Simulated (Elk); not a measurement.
Here is an Elk 11.2.3 (patched build) calculation.

File run.py:

```python
from ase.io import read
from dftd3.ase import DFTD3
from dftd4.ase import DFTD4
from ase.calculators.elk import ELK, ElkProfile

atoms = read("BiSe.cif")
params = {
    'tasks': [[0]],
    'xctype': 20,
    'ngridk': [6, 6, 6],
    'rgkmax': 10.0,
    'gmaxvr': 20.0,
    'lmaxapw': 10,
    'lmaxo': 8,
    'nrmtscf': 1.5,
    'nxlo': 2,
    'lorbcnd': True,
    'nempty': 8,
    'epspot': 1e-06,
    'epsengy': 1e-05,
    'maxscl': 120,
    'stype': 3,
    'swidth': 0.001837466,
    'tforce': True,
}
atoms.calc = ELK(profile=ElkProfile(command="elk", sppath="./"), directory=".", **params)
print("forces (eV/A)")
print(atoms.get_forces().round(5))
print("energy (eV)", atoms.get_potential_energy())
for name, calc in [('D3', DFTD3(method='pbe', damping='d3zero')), ('D3(BJ)', DFTD3(method='pbe', damping='d3bj')), ('D4', DFTD4(method='pbe'))]:
    copy = atoms.copy()
    copy.calc = calc
    print("dispersion", name, "energy (eV)", copy.get_potential_energy())
print("Fermi level (eV)", atoms.calc.get_fermi_level())
```

Potentials or basis: APW+lo converged.

Run with:

```sh
$ OMP_NUM_THREADS=4 python run.py
```

**Question.** What does it give for the pressure derivative of the bulk modulus?

**Answer.** 4.5.

**Question.** Estimate the equilibrium volume.

**Answer.** 28.14 Å³/atom.

**Question.** What does it give for the bulk modulus?

**Answer.** 62 GPa.

Energy against volume, from the lowest point:
| volume (Å³/atom) | energy (meV/atom) |
| --- | --- |
| 25.253 | 69.65 |
| 25.791 | 44.28 |
| 26.328 | 25.20 |
| 26.865 | 11.90 |
| 27.403 | 3.64 |
| 27.940 | 0.00 |
| 28.477 | 0.53 |

 Zero-point motion and thermal expansion aren't in these numbers.

Time and hardware: the PBE+D3(BJ) equation of state behind this (2 atoms in its input) took 3.4 min on 4 threads of Arm Neoverse N1. The host was shared with other jobs.
